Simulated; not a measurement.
# LaSb (Fm-3m): reference runs

Reference runs on LaSb: the cell as given and a disturbed copy.

All numbers are computed with an electronic-structure code; they aren't measurements. Logs are shortened: lines on timing, memory, paths and dates and some standing lists are left out, and cuts for length are marked.

### 1 The crystal as given

It takes space group Fm-3m (No. 225, cubic). The conventional cell has a = 6.490 Å, b = 6.490 Å, c = 6.490 Å, α = 90.00°, β = 90.00°, γ = 90.00°. Around La (site symmetry m-3m) lie 6 Sb at 3.25 Å. Sb (site symmetry m-3m) has 6 La at 3.25 Å as nearest neighbours.

### 2 Single point, PBEsol

Contents of input.yaml:

```yaml
crystal:
  lattice:
    - [0.0, 3.245, 3.245]
    - [3.245, 0.0, 3.245]
    - [3.245, 3.245, 0.0]
  atoms:
    - { symbol: La, position: [0.0, 0.0, 0.0] }
    - { symbol: Sb, position: [0.5, 0.5, 0.5] }
kpoints:
  mp_grid: { grid: [7, 7, 7] }
scf:
  occupations: { method: fermi_dirac, width: 0.05 }
hamiltonian:
  xc: pbesol
  pseudopotentials: { kind: all_electron, lapw: { basis_error: 0.001 } }
output:
  forces: true
  stress: true
  eigenvalues: true
  populations: true
```

Potentials or basis: all-electron LAPW, scalar-relativistic.

Run with:

```sh
dft run input.yaml --threads 2 --pin off --max-ram 6144MiB --backend cpu --events-out ev --progress --plain --runs-dir out
```

What it wrote:

```text
Warning: RAYON_NUM_THREADS=2 ignored (pool sized by the plan → 2); use --threads N
La: projections on atomic orbitals take those of the free atom 1s2 2s2 2p6 3s2 3p6 3d10 4s2 4p6 4d10 4f0 5s2 5p6 5d1 6s2, of charge +0.00 (hamiltonian.pseudopotentials.projection_atoms)
Sb: projections on atomic orbitals take those of the free atom 1s2 2s2 2p6 3s2 3p6 3d10 4s2 4p6 4d10 5s2 5p3, of charge +0.00 (hamiltonian.pseudopotentials.projection_atoms)
LAPW: plane waves up to 6.534 Å⁻¹, error target 1.0e-3 eV per atom; small_component_spin mean_spin; Sb in spheres of 1.653 Å, 23 of its electrons in bands, Dirac shells []; La in spheres of 1.592 Å, 29 of its electrons in bands, Dirac shells [] (how accurate: hamiltonian.pseudopotentials.lapw.basis_error, Limitations)
Engine: dft, aarch64-unknown-linux-gnu
Pseudopotentials: kind: all_electron
Pseudopotential: La, LAPW, valence charge 29, lapw/all_electron/scalar/gaussian/La, Koelling and Harmon's equation, gaussian nucleus
Pseudopotential: Sb, LAPW, valence charge 23, lapw/all_electron/scalar/gaussian/Sb, Koelling and Harmon's equation, gaussian nucleus
Functional definition: PBEsol
  exchange = pbesol_x
  correlation = pbesol_c
Crystal: 2 atoms, lattice volume = 68.340 Å³
Basis set: ecut = 162.67750669975632 eV, 331 PW (Γ), exchange–correlation at level 2
Bands: 32, of which v1, the nominal top of the filled ones, is band 26 counted from 1 (25 counted from 0)
Symmetry: 48 space group operations
Space group: Fm-3m (ITA 225), of the structure as read, at distance tolerance 4.1e-5 Å
k-points: 20 of 343
Non-local potential: La, projectors of the file, none
Non-local potential: Sb, projectors of the file, none
Initial density: superposition of atomic densities (chi_scale 0.1, normalization cell, long waves kept (reshape's long-wave potential 0.00 eV rms))
Initial wavefunctions: plane waves of lowest kinetic energy (no species holds an atomic orbital)
Functional: x = pbesol(κ = 0.804, μ = 0.12345679012345678), c = pbesol(β = 0.046)
iter 1 solved again at ethr=6.12e-4 eV; its pass at ethr=1.00e-1 eV (dr2=3.18e-1 eV) is discarded
SCF iter   1: F=—  HF=-407313.784131 eV  |F-HF|=—  |Δ(HF+E_count)|=         —  Δρ=1.49e-2  dr2=3.18e-1  ethr=6.12e-4  ⟨swp⟩=2.0  Hψ=4047  notcnv=0
preconditioner: auto → none  [insulator: Δε(μ)=0.253 eV  Ē_g=10.731 eV  σ=0.050 eV  W_gap=0.70  n_scr=14 (ndim 8)  ℏωp=16.8 eV  f_vac=0.000  D(μ)=0.29/eV (n_scr^D=0)  ε∞_Penn≈3.5]
iter 2 solved again at ethr=3.80e-5 eV; its pass at ethr=6.11e-4 eV (dr2=1.98e-2 eV) is discarded
SCF iter   2: F=—  HF=-407313.729738 eV  |F-HF|=—  |Δ(HF+E_count)|=   5.44e-2  Δρ=4.84e-3  dr2=1.98e-2  ethr=3.80e-5  ⟨swp⟩=2.0  Hψ=3429  notcnv=0
SCF iter   3: F=—  HF=-407313.730101 eV  |F-HF|=—  |Δ(HF+E_count)|=   3.64e-4  Δρ=2.67e-3  dr2=1.10e-2  ethr=3.80e-5  ⟨swp⟩=2.2  Hψ=2181  notcnv=0
SCF iter   4: F=—  HF=-407313.727814 eV  |F-HF|=—  |Δ(HF+E_count)|=         —  Δρ=4.78e-4  dr2=1.30e-4  ethr=2.11e-5  ⟨swp⟩=2.0  Hψ=2064  notcnv=0
the basis was enlarged: its passes take 107.4 KiB over the memory plan, 2 of 2 planned eigensolver slots
SCF iter   5: F=—  HF=-407313.727909 eV  |F-HF|=—  |Δ(HF+E_count)|=   9.49e-5  Δρ=5.07e-5  dr2=1.04e-6  ethr=2.49e-7  ⟨swp⟩=2.9  Hψ=2108  notcnv=0
SCF iter   6: F=—  HF=-407313.727912 eV  |F-HF|=—  |Δ(HF+E_count)|=   2.55e-6  Δρ=7.62e-6  dr2=4.18e-8  ethr=2.00e-9  ⟨swp⟩=3.0  Hψ=2187  notcnv=0
SCF iter   7: F=-407313.727912 eV  HF=-407313.727912 eV  |F-HF|=4.95e-9  |Δ(HF+E_count)|=   2.10e-9  Δρ=2.04e-6  dr2=3.38e-9  ethr=8.05e-11  ⟨swp⟩=2.9  Hψ=2089  notcnv=0
SCF 1 converged in 7 iterations: F = -407313.727912 eV  dr2 = 3.38e-9
SCF converged after 7 iterations
Free energy (F): -407313.727912 eV
Harris-Foulkes:  -407313.727912 eV  (|F-HF|=4.95e-9)
Internal energy: -407313.725260 eV  (E = F + TS)
E sigma→0 (E₀):  -407313.726586 eV
Entropy (-TS):   -0.002652 eV (-1.326 meV/atom)
Fermi energy:    12.245346 eV
--- Per-component energies (eV) ---
  E_band       = -3323.852654
  E_kinetic    = 432491.799371
  E_xc         = -10027.445151
  E_electrostatic = -829778.079479  (all electrons and nuclei)
  E_smearing   = -0.002652  (= −TS)
  E_closure    = 0.000000  (closes the sum)
  E_atoms      = -407301.357112  (free atoms, spherical and without spin; not in F)
  Σ components = -407313.727912   (vs F -407313.727912, Δ=0.00e0)
  Basis errors (estimates in eV, not in F): energy 3.6e-4 per atom: plane waves 3.2e-4 (1.8e-4 summed), levels above the bands 4.1e-21, relativity 6.3e-9, radial functions 4.7e-5, core shells 9.4e-11; eigenvalues (radial functions only) 1.2e-6; not estimated: angular momenta, meshes, grids; target (lapw.basis_error) 1.0e-3; muffin-tin radii Sb 1.653 Å, La 1.592 Å
--- Forces (eV/Å), atoms counted from 1 ---
  atom   1  La    -0.00000000     0.00000000    -0.00000000
  atom   2  Sb     0.00000000    -0.00000000     0.00000000
  max |Σ_I F_I| component: 7.72e-31 eV/Å
--- Stress (GPa, compression-positive) ---
       -0.915127       0.000000      -0.000000
        0.000000      -0.915127       0.000000
       -0.000000       0.000000      -0.915127
  P = ⅓ Tr σ = -0.9151 GPa (-9.151 kbar)
--- Band table (eV; the first three rows and the last of 20) ---
  k-point 0: bands = ["-246.6566", "-180.3424", "-180.3424", "-180.3424", "-130.3131", "-84.4961", "-84.4961", "-84.4961", "-84.4734", "-84.4734", "-83.3381", "-83.3381", "-83.3381", "-20.1668", "-15.2818", "-15.2818", "-15.2531", "-15.2531", "-15.2531", "-3.7688", "-3.7688", "-3.7688", "3.3471", "12.5236", "12.5236", "12.5236", "13.5753", "13.5753", "13.5753", "14.2466", "14.2962", "14.2962"]
  k-point 1: bands = ["-246.6566", "-180.3424", "-180.3424", "-180.3424", "-130.3131", "-84.4961", "-84.4961", "-84.4961", "-84.4734", "-84.4734", "-83.3381", "-83.3381", "-83.3381", "-20.1633", "-15.2821", "-15.2821", "-15.2530", "-15.2528", "-15.2528", "-3.8385", "-3.7698", "-3.7698", "3.5633", "11.5509", "11.9345", "11.9345", "13.6349", "13.7965", "13.7965", "14.4154", "14.4554", "14.4554"]
  k-point 2: bands = ["-246.6566", "-180.3424", "-180.3424", "-180.3424", "-130.3131", "-84.4961", "-84.4961", "-84.4961", "-84.4734", "-84.4734", "-83.3381", "-83.3381", "-83.3381", "-20.1555", "-15.2829", "-15.2829", "-15.2527", "-15.2521", "-15.2521", "-3.9870", "-3.7720", "-3.7720", "4.0916", "10.1415", "11.1631", "11.1631", "13.7800", "14.1765", "14.1765", "14.5234", "14.5234", "14.5549"]
  k-point 19: bands = ["-246.6566", "-180.3424", "-180.3424", "-180.3424", "-130.3131", "-84.4961", "-84.4961", "-84.4961", "-84.4734", "-84.4734", "-83.3381", "-83.3381", "-83.3381", "-20.1458", "-15.2824", "-15.2760", "-15.2524", "-15.2516", "-15.2501", "-3.9564", "-3.9535", "-3.8501", "4.2424", "10.3543", "10.8756", "11.0537", "13.8116", "14.1802", "14.4431", "14.4725", "14.5261", "14.5893"]
--- Löwdin populations: 2 sites ---
  site symbol       q [e]
     0     La     56.6465
     1     Sb     51.3269
  spilling = 0.000246 (of n_electrons = 108.000000)
```

Wall time 3.5 s (2 threads of Arm Neoverse V2, shared host); peak memory 0.29 GiB.

Results:

```yaml
Free_energy: -407313.7279 eV
Pressure: -0.9 GPa
Band_gap_on_the_k_mesh: none (metal or under the smearing width)
Loewdin_charges: La +0.35; Sb -0.33 e
```

Levels at points of the mesh, in eV from the Fermi level:
```csv
k point,band 22,band 23,band 24,band 25,band 26,band 27,band 28,band 29,band 30,band 31
"(0.00, 0.00, 0.00)",-16.01,-8.90,0.28,0.28,0.28,1.33,1.33,1.33,2.00,2.05
```

The run has no spin-orbit coupling, so splittings on La, Sb are missing.

### 3 Single point, PBEsol (atoms moved at random, drawn with an rms of 0.05 Å)

input.yaml, as its differences from that of step 2:

```diff
@@ -6,4 +6,4 @@
   atoms:
-    - { symbol: La, position: [0.0, 0.0, 0.0] }
-    - { symbol: Sb, position: [0.5, 0.5, 0.5] }
+    - { symbol: La, position: [-0.006536, -0.008152, 0.016288] }
+    - { symbol: Sb, position: [0.493963, 0.498067, 0.502208] }
 kpoints:
```

Potentials or basis: all-electron LAPW, scalar-relativistic.

Run with:

```sh
dft run input.yaml --threads 2 --pin off --max-ram 6144MiB --backend cpu --events-out ev --progress --plain --runs-dir out
```

It took 41 s on 2 threads of Arm Neoverse V2, shared host; peak memory 0.56 GiB.

Results (log left out):

```
Free energy            : -407313.7225 eV
Pressure               : -0.9 GPa
Largest force          : 0.195 eV/Å
Band gap on the k mesh : none (metal or under the smearing width)
Loewdin charges        : La +0.35; Sb -0.33 e
```

Forces in eV/Å, atoms in the order of the input:
```
La  -0.090 -0.155  0.077
Sb   0.090  0.155 -0.077
```

Stress tensor (GPa, compression positive):
```
-0.89 -0.03  0.01
-0.03 -0.82  0.02
 0.01  0.02 -0.90
```

Levels at points of the mesh, in eV from the Fermi level:
| k point | band 24 | band 25 | band 26 | band 27 | band 28 | band 29 |
| --- | --- | --- | --- | --- | --- | --- |
| (0.00, 0.00, 0.00) | 0.25 | 0.25 | 0.26 | 1.32 | 1.32 | 1.33 |
